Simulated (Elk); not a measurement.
# Deep levels in LuH2

```xyz
3
Lattice="0.0000 2.5165 2.5165 2.5165 0.0000 2.5165 2.5165 2.5165 0.0000" Properties=species:S:1:pos:R:3 pbc="T T T"
Lu    0.0000    0.0000    0.0000
H     1.2583    1.2583    1.2583
H     3.7748    3.7748    3.7748
```

Atoms are numbered in the order listed.

The cell comes from COD entry 9009021, which wasn't checked; take it as a given geometry.

All numbers below come from DFT, PBE, all-electron APW+lo, Dirac cores, scalar-relativistic bands (Elk 11.2.3 with local patches).

The runs use a Γ-centred 8×8×8 k mesh, Fermi–Dirac smearing of 0.0272 eV, R·Kmax = 8 on the mean sphere radius, lmax = 10, no spin polarisation; no run of a second program bears this one out, and levels, gaps and moments can depend on Elk's basis and start.

Levels are Kohn–Sham eigenvalues in eV below the Fermi level. Cores are solved by the Dirac equation on point nuclei, without Breit or QED terms; the bands are scalar-relativistic. These are initial-state values: measured binding energies are usually larger (except deep s levels of the heaviest atoms), while splittings and shifts carry over better.

**Question.** List the core levels of Lu1.

**Answer.** 1s 63160.8, 2s 10741.1, 2p1/2 10250.6, 2p3/2 9133.0, 3s 2430.7, 3p1/2 2214.0, 3p3/2 1975.59, 3d3/2 1608.31, 3d5/2 1556.27, 4s 480.26, 4p1/2 392.06, 4p3/2 337.81, 4d3/2 192.94, 4d5/2 183.03.

**Question.** What are the spin–orbit splittings of the core shells of Lu1?

**Answer.** 2p 1117.6 eV, 3p 238.4 eV, 3d 52.0 eV, 4p 54.2 eV, 4d 9.9 eV.

Timing: the Elk run behind this (3 atoms in its input) took 78 s on one thread (processor not recorded).
